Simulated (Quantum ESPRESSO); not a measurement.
# NiO2 (P6_3/mmc) in Quantum ESPRESSO: equation of state

How stiff is NiO2 in PBE, and what volume does it want? The cell is scaled to several volumes.

Everything below comes from runs of Quantum ESPRESSO 7.5. Logs are shortened: lines on timing, memory, paths and dates and some standing lists are left out, and cuts for length are marked.

**1. Starting point**

The structure is hexagonal, space group P6_3/mmc (No. 194). Conventional cell: a = 2.912 Å, b = 2.912 Å, c = 10.555 Å, α = 90.00°, β = 90.00°, γ = 120.00°. Around Ni (site symmetry -3m) lie 6 O at 1.93 Å. O (site symmetry 3m) is surrounded by 3 Ni at 1.93 Å.

The cell comes from a database or a generator and needn't be the stable form of this composition.

**2. Single point, PBE, collinear spin, ferromagnetic start, 12.15 Å³/atom**

Input file pw.in:

```
&CONTROL
  calculation = 'scf'
  prefix = 'pwscf'
  outdir = './tmp'
  pseudo_dir = './pseudo'
  tprnfor = .true.
  tstress = .true.
  disk_io = 'nowf'
/
&SYSTEM
  ibrav = 0
  nat = 6
  ntyp = 2
  ecutwfc = 55
  ecutrho = 440
  nbnd = 43
  occupations = 'smearing'
  smearing = 'fd'
  degauss = 0.00367493
  nspin = 2
  starting_magnetization(1) = 0.0556
  starting_magnetization(2) = 0
/
&ELECTRONS
  conv_thr = 1.2d-09
  electron_maxstep = 120
  mixing_beta = 0.3
/
ATOMIC_SPECIES
Ni    58.6934 ni_pbe_v1.4.uspp.F.UPF
O     15.9990 O.pbe-n-kjpaw_psl.0.1.UPF
CELL_PARAMETERS angstrom
   2.8527033862    0.0000000000    0.0000000000
  -1.4263516931    2.4705136019    0.0000000000
   0.0000000000    0.0000000000   10.3397958657
ATOMIC_POSITIONS crystal
Ni     0.0000000000    0.0000000000    0.5000000000
Ni     0.0000000000    0.0000000000    0.0000000000
O      0.3333333333    0.6666666667    0.5890790000
O      0.3333333333    0.6666666667    0.9109210000
O      0.6666666667    0.3333333333    0.4109210000
O      0.6666666667    0.3333333333    0.0890790000
K_POINTS automatic
10 10 3 0 0 0
```

Potentials or basis: SSSP 1.3 efficiency PBE.

The run is started by

```
$ OMP_NUM_THREADS=1 mpirun -n 2 pw.x -nk 2 -in pw.in > pw.out
```

pw.out:

```text
This program is part of the open-source Quantum ESPRESSO suite
     for quantum simulation of materials; please cite
         "P. Giannozzi et al., J. Phys.:Condens. Matter 21 395502 (2009);
         "P. Giannozzi et al., J. Phys.:Condens. Matter 29 465901 (2017);
         "P. Giannozzi et al., J. Chem. Phys. 152 154105 (2020);
     in publications or presentations arising from this work. More details at

     file O.pbe-n-kjpaw_psl.0.1.UPF: wavefunction(s)  2P renormalized
     Message from routine setup:
     using ibrav=0 with symmetry is DISCOURAGED, use correct ibrav instead
[... 6 lines left out ...]
     --------------------
     sticks:   dense  smooth     PW     G-vecs:    dense   smooth      PW
     Sum         871     439    127                76469    27075    4389

     Using Slab Decomposition

     bravais-lattice index     =            0
     lattice parameter (alat)  =       5.3908  a.u.
     unit-cell volume          =     491.7591 (a.u.)^3
     number of atoms/cell      =            6
     number of atomic types    =            2
     number of electrons       =        60.00
     number of Kohn-Sham states=           43
     kinetic-energy cutoff     =      55.0000  Ry
     charge density cutoff     =     440.0000  Ry
     scf convergence threshold =      1.2E-09
     mixing beta               =       0.3000
     number of iterations used =            8  plain     mixing
     Exchange-correlation= SLA  PW   PBX  PBC
                           (   1   4   3   4   0   0   0)

     celldm(1)=   5.390828  celldm(2)=   0.000000  celldm(3)=   0.000000
     celldm(4)=   0.000000  celldm(5)=   0.000000  celldm(6)=   0.000000

     crystal axes: (cart. coord. in units of alat)
               a(1) = (   1.000000   0.000000   0.000000 )
               a(2) = (  -0.500000   0.866025   0.000000 )
               a(3) = (   0.000000   0.000000   3.624560 )

     reciprocal axes: (cart. coord. in units 2 pi/alat)
               b(1) = (  1.000000  0.577350 -0.000000 )
               b(2) = (  0.000000  1.154701  0.000000 )
               b(3) = (  0.000000 -0.000000  0.275896 )

     PseudoPot. # 1 for Ni read from file:
     ni_pbe_v1.4.uspp.F.UPF
     Pseudo is Ultrasoft + core correction, Zval = 18.0
     Generated by new atomic code, or converted to UPF format
     Using radial grid of  865 points,  6 beta functions with:
                l(1) =   0
                l(2) =   0
                l(3) =   1
                l(4) =   1
                l(5) =   2
                l(6) =   2
     Q(r) pseudized with 10 coefficients,  rinner =    0.980   0.980   0.980
                                                       0.980   0.980

     PseudoPot. # 2 for O  read from file:
     O.pbe-n-kjpaw_psl.0.1.UPF
[... 59 lines left out ...]
        k(   27) = (   0.3000000   0.5196152   0.0000000), wk =   0.0200000
        k(   28) = (   0.3000000   0.5196152   0.0919652), wk =   0.0400000

     Dense  grid:    76469 G-vectors     FFT dimensions: (  36,  36, 144)

     Smooth grid:    27075 G-vectors     FFT dimensions: (  25,  25,  96)

     Check: negative core charge=   -0.000007
     Generating pointlists ...
     new r_m :   0.2729 (alat units)  1.4710 (a.u.) for type    1
     new r_m :   0.2729 (alat units)  1.4710 (a.u.) for type    2

     Initial potential from superposition of free atoms

     starting charge      56.0000, renormalised to      60.0000
     Starting wfcs are   42 randomized atomic wfcs +    1 random wfcs
     Checking if some PAW data can be deallocated...

     Self-consistent Calculation

     iteration #  1     ecut=    55.00 Ry     beta= 0.30
     Davidson diagonalization with overlap
     ethr =  1.00E-02,  avg # of iterations =  6.1

     total energy              =    -827.61655011 Ry
     estimated scf accuracy    <      72.60979994 Ry
[... 154 lines left out ...]
     iteration # 17     ecut=    55.00 Ry     beta= 0.30
     Davidson diagonalization with overlap
     ethr =  3.77E-12,  avg # of iterations =  2.0

     Magnetic moment per site  (integrated on atomic sphere of radius R)
     atom   1 (R=0.273)  charge= 15.1031  magn=  0.0000
     atom   2 (R=0.273)  charge= 15.1031  magn=  0.0000
     atom   3 (R=0.273)  charge=  5.1165  magn= -0.0000
     atom   4 (R=0.273)  charge=  5.1165  magn= -0.0000
     atom   5 (R=0.273)  charge=  5.1165  magn= -0.0000
     atom   6 (R=0.273)  charge=  5.1165  magn= -0.0000

     End of self-consistent calculation

 ------ SPIN UP ------------

          k = 0.0000 0.0000 0.0000 (  3383 PWs)   bands (ev):

   -99.1152 -99.1152 -59.5668 -59.5668 -59.5668 -59.5668 -59.2401 -59.2401
   -14.3224 -14.2950 -11.9923 -11.9399  -0.3402  -0.3402  -0.3362  -0.3362
    -0.2290   0.0701   3.0227   3.0227   3.0233   3.0233   3.4694   3.9619
     3.9619   3.9782   3.9782   4.1054   4.7974   4.9665   7.2887   7.2887
     7.3028   7.3028  12.1856  13.9424  14.2373  15.9363  17.5696  17.9438
    24.1806  24.1806  24.3496
[... 237 lines left out ...]
   -99.1115 -99.1115 -59.5981 -59.5981 -59.5906 -59.5906 -59.2339 -59.2339
   -12.4779 -12.4664 -12.3199 -12.3080  -0.4378  -0.4173  -0.3319  -0.3062
     0.2860   0.3067   1.6622   1.7002   1.8183   1.8739   2.5656   2.6089
     3.3248   3.3278   4.1018   4.1448   4.4135   4.4572   6.5087   6.5263
     6.5792   6.5960  17.9915  18.1311  19.0320  19.1335  19.4524  19.7595
    20.3537  20.5456  21.4126

 ------ SPIN DOWN ----------

          k = 0.0000 0.0000 0.0000 (  3383 PWs)   bands (ev):

   -99.1152 -99.1152 -59.5668 -59.5668 -59.5668 -59.5668 -59.2400 -59.2400
   -14.3225 -14.2950 -11.9923 -11.9400  -0.3402  -0.3402  -0.3362  -0.3362
    -0.2290   0.0701   3.0227   3.0227   3.0233   3.0233   3.4693   3.9619
     3.9619   3.9782   3.9782   4.1053   4.7974   4.9665   7.2887   7.2887
     7.3028   7.3028  12.1855  13.9423  14.2373  15.9363  17.5695  17.9437
    24.1807  24.1807  24.3497
[... 237 lines left out ...]
   -99.1115 -99.1115 -59.5981 -59.5981 -59.5906 -59.5906 -59.2339 -59.2339
   -12.4779 -12.4664 -12.3199 -12.3081  -0.4378  -0.4172  -0.3319  -0.3062
     0.2860   0.3067   1.6621   1.7001   1.8183   1.8738   2.5656   2.6089
     3.3249   3.3278   4.1018   4.1448   4.4134   4.4572   6.5087   6.5263
     6.5791   6.5959  17.9913  18.1310  19.0319  19.1334  19.4524  19.7595
    20.3537  20.5456  21.4125

     the Fermi energy is     5.5711 ev

!    total energy              =    -852.95985588 Ry
     estimated scf accuracy    <          2.5E-10 Ry
     smearing contrib. (-TS)   =      -0.00000030 Ry
     internal energy E=F+TS    =    -852.95985558 Ry

     The total energy is F=E-TS. E is the sum of the following terms:
     one-electron contribution =    -839.08885757 Ry
     hartree contribution      =     440.77613322 Ry
     xc contribution           =    -100.16070527 Ry
     ewald contribution        =    -316.35904826 Ry
     one-center paw contrib.   =     -38.12737770 Ry

     total magnetization       =    -0.00 Bohr mag/cell
     absolute magnetization    =     0.00 Bohr mag/cell

     convergence has been achieved in  17 iterations

     Forces acting on atoms (cartesian axes, Ry/au):

     atom    1 type  1   force =     0.00000000   -0.00000000   -0.00000000
     atom    2 type  1   force =     0.00000000   -0.00000000    0.00000000
     atom    3 type  2   force =     0.00000000    0.00000000    0.00547514
     atom    4 type  2   force =    -0.00000000   -0.00000000   -0.00547514
     atom    5 type  2   force =     0.00000000   -0.00000000   -0.00547514
     atom    6 type  2   force =     0.00000000   -0.00000000    0.00547514

     Total force =     0.010950     Total SCF correction =     0.000007

     Computing stress (Cartesian axis) and pressure

          total   stress  (Ry/bohr**3)                   (kbar)     P=      -14.08
  -0.00018980   0.00000000   0.00000000          -27.92        0.00        0.00
   0.00000000  -0.00018980   0.00000000            0.00      -27.92        0.00
   0.00000000  -0.00000000   0.00009247            0.00       -0.00       13.60

=------------------------------------------------------------------------------=
   JOB DONE.
=------------------------------------------------------------------------------=
```

Wall time 2.1 min (2 MPI ranks of Intel Xeon Platinum 8375C at 2.90GHz (Ice Lake), shared host); peak memory 0.62 GiB.

Results:

```yaml
Free_energy: -11605.1100 eV
Pressure: -1.4 GPa
Largest_force: 0.141 eV/Å
Band_gap_on_the_k_mesh: 1.05 eV, indirect (least direct gap 1.39 eV)
Net_moment: 0.00 μB per cell
Absolute_moment: 0.00 μB per cell
Valence_electrons_inside_the_program's_atomic_spheres: Ni 15.10; O 5.12
```

Caveat: an odd mesh through Γ misses points on the zone boundary, where band edges often lie.

**3. Single point, PBE, collinear spin, ferromagnetic start, 12.40 Å³/atom**

Edit pw.in of step 2 so:

```diff
@@ -32,5 +32,5 @@
 CELL_PARAMETERS angstrom
-   2.8527033862    0.0000000000    0.0000000000
-  -1.4263516931    2.4705136019    0.0000000000
-   0.0000000000    0.0000000000   10.3397958657
+   2.8727935086    0.0000000000    0.0000000000
+  -1.4363967543    2.4879121583    0.0000000000
+   0.0000000000    0.0000000000   10.4126137287
 ATOMIC_POSITIONS crystal
```

Potentials or basis: SSSP 1.3 efficiency PBE.

The run is started by

```
$ OMP_NUM_THREADS=1 mpirun -n 2 pw.x -nk 2 -in pw.in > pw.out
```

It took 2.7 min on 2 MPI ranks of Intel Xeon Platinum 8375C at 2.90GHz (Ice Lake), shared host; peak memory 0.64 GiB.

The run converged. Its results:

| Property | Result |
| --- | --- |
| Free energy | -11605.0836 eV |
| Pressure | -4.5 GPa |
| Largest force | 0.121 eV/Å |
| Band gap on the k mesh | 1.03 eV, indirect (least direct gap 1.35 eV) |
| Net moment | 0.00 μB per cell |
| Absolute moment | 0.00 μB per cell |
| Valence electrons inside the program's atomic spheres | Ni 15.13; O 5.13 |

Caveat: an odd mesh through Γ misses points on the zone boundary, where band edges often lie.

(Part 1 of 2 ends here.)
